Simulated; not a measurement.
A 6-atom cell of PNO (Cc) from a materials database, relaxed with r2SCAN: the symmetry is Cc (No. 9, monoclinic); conventional cell a = 6.554 Å, b = 6.571 Å, c = 4.619 Å, β = 130.8°, 12.55 Å³ an atom. Around P lie 2 N at 1.56 Å and 2 O at 1.60 Å; around N lie 2 P at 1.56 Å; around O lie 2 P at 1.60 Å. The primitive cell holds 6 atoms in 75.29 Å³. Calculated for a static, non-magnetic cell.

Computed values: PBE gives a gap of 5.17 eV and PBE0 (25 % exact exchange) 7.48 eV; one over PBE's mean ε∞ is 0.317. HSE06 (4×4×4) gives a least gap of 6.71 eV and a least direct gap of 7.28 eV. PBEsol's static dielectric constant, on its own cell and averaged over directions, is 6.3.

**What is the density?** The cell holds 2 P, 2 N, 2 O: M = 2×30.974 + 2×14.007 + 2×15.999 = 121.96 u in V = 75.29 Å³. ρ = 1.66054 × M/V = 1.66054 × 121.96/75.29 = 2.690 g/cm³, for the static r2SCAN lattice.

**Taking the gap as linear in the share of unscreened exchange, estimate the gap of the hybrid whose share is 1/ε∞.** The slope is (7.48 − 5.17)/0.25 = 9.24 eV per unit share, so E_g ≈ 5.17 + 9.24 × 0.317 = 8.10 eV. The run with that share gives 8.11 eV (4×4×4 mesh), +0.01 eV from the straight line.

**At what wavelength does absorption set in by HSE06, excitons left aside?** λ = 1239.84 eV nm/E: 185 nm for the least gap, where it needs phonons and is weak, and 170 nm for direct transitions. That lies in the ultraviolet, so by this gap the crystal is transparent to visible light.

**As a gate dielectric 4 nm thick, what equivalent oxide thickness and capacitance would it have, with 3.9 for amorphous SiO₂?** EOT = t × 3.9/κ = 4 × 3.9/6.3 = 2.48 nm; C/A = ε₀κ/t = 8.854 × 6.3/4 = 13.9 fF/µm². This takes the ideal crystal's mean κ, without interface layers; the tensor is anisotropic (6.1, 6.3, 6.7), so an oriented film differs.

The meshes of the hybrids are coarse, so their gaps aren't converged to the digits shown.

Timing: 10 timed runs behind this took 5.4 to 81 s of wall time each (median 41 s), on 4 threads of Arm Neoverse V1. Of these: PBE band structure (6 atoms), 6.6 s; PBEsol relaxation (6 atoms), 26 s; PBE relaxation (6 atoms), 34 s; PBE0 single point (6 atoms), 42 s; HSE06 single point (6 atoms), 43 s; PBEsol phonon run, 81 s. Launch command: `dft run input.yaml --threads 4 --pin off --max-ram 5529MiB --backend cpu --events-out ev --progress --plain --runs-dir out`. This isn't a like-for-like benchmark. The hosts were shared, so the times are rough. The program was a development build.
